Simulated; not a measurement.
TaGa₃: computed properties

All numbers below come from DFT PBEsol, scalar-relativistic, plane waves, PAW.

Settings: cutoff 420 eV, Γ-centred mesh 16×16×16 on the computed 4-atom cell, Gaussian smearing of 0.10 eV; no spin polarisation.

The structure is relaxed at this level of theory with its symmetry kept. Whether it is the stable form of this composition wasn't checked.

Space group I4/mmm (No. 139). a = 3.776 Å, b = 3.776 Å, c = 8.636 Å, α = 90.00°, β = 90.00°, γ = 90.00°
| atom | site | symmetry | x | y | z |
| --- | --- | --- | --- | --- | --- |
| Ta | 2a | 4/mmm | 0.0000 | 0.0000 | 0.0000 |
| Ga | 4d | -4m2 | 0.0000 | 0.5000 | 0.2500 |
| Ga | 2b | 4/mmm | 0.5000 | 0.5000 | 0.0000 |

- Space group: I4/mmm (No. 139)
- Volume per atom: 103.9 bohr³
- Formation energy from the elements' standard states (uncorrected): -0.229 eV/atom
- Kohn–Sham band gap: none (metal)
- Density of states at the Fermi level: 0.70 states/eV per cell
- Löwdin character within 0.5 eV of the Fermi level: Ta 5d 55 %, Ga 4p 25 %, Ga 4s 13 %
- Bulk modulus: 141 GPa
- Its pressure derivative: 4.7
- Bader charges (e): Ta (1 in the cell) 0.58, Ga (2 in the cell) -0.17, Ga (1 in the cell) -0.25

Spin-orbit coupling is left out, which matters for the bands of heavy elements.

Run times: 11 of the runs behind this took 4.1 s to 3.4 min of wall time each (median 1.8 min), on 1 to 4 threads of Arm Neoverse V2 (where recorded). Among them: PBEsol fixed-volume relaxation (7 runs), 92 s to 2.5 min each on one thread; PBEsol cell relaxation, 3.4 min on one thread. This isn't a like-for-like benchmark. Some hosts were shared with other jobs. The program was a development build.
